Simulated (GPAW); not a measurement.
TaSeS in GPAW: the effect of functional

The system is TaSeS.

```
CELL_PARAMETERS angstrom
3.43333 0.00000 0.00000
-1.71666 2.97335 0.00000
0.00000 0.00000 6.39995
ATOMIC_POSITIONS crystal
Ta 0.00000 0.00000 0.01060
Se 0.66667 0.33333 0.74391
S 0.33333 0.66667 0.24549
```

The cell comes from a database or a generator and needn't be the stable form of this composition.

Alike in all runs:

| Quantity | Value |
| --- | --- |
| Program | GPAW 26.7.0 |
| Task | band structure |
| Cutoff | 600 eV |
| Basis | pw |
| k mesh | 7 × 7 × 4 |
| Occupations | fermi-dirac, width 0.05 eV |
| Spin | no spin polarisation |

```csv
functional,potentials or basis,pressure (GPa),largest force (eV/Å)
r2SCAN,GPAW PAW data sets (gpaw-data 1.2.1),-1.6,0.44
PBEsol,PAW data sets generated in the run's folder for this functional,?,?
LDA,the program's PAW data sets (release 1.2.1) made for this functional,-7.0,0.61
```

What does the run with functional PBEsol give?

Pressure -4.2 GPa; largest force 0.38 eV/Å.

Caveats: the PAW data sets were made with another functional, which shifts forces and pressure a little (some runs); this functional lacks dispersion, which binds the layers, so the pressure and a relaxed spacing across them are unreliable (some runs).

Wall times with 3 atoms in the input: LDA band structure, 69 s; PBEsol band structure, 70 s; r2SCAN band structure, 2.7 min. They ran on one thread of Arm Neoverse V2. Each time covers all that its run computed. The hosts were shared with other jobs.
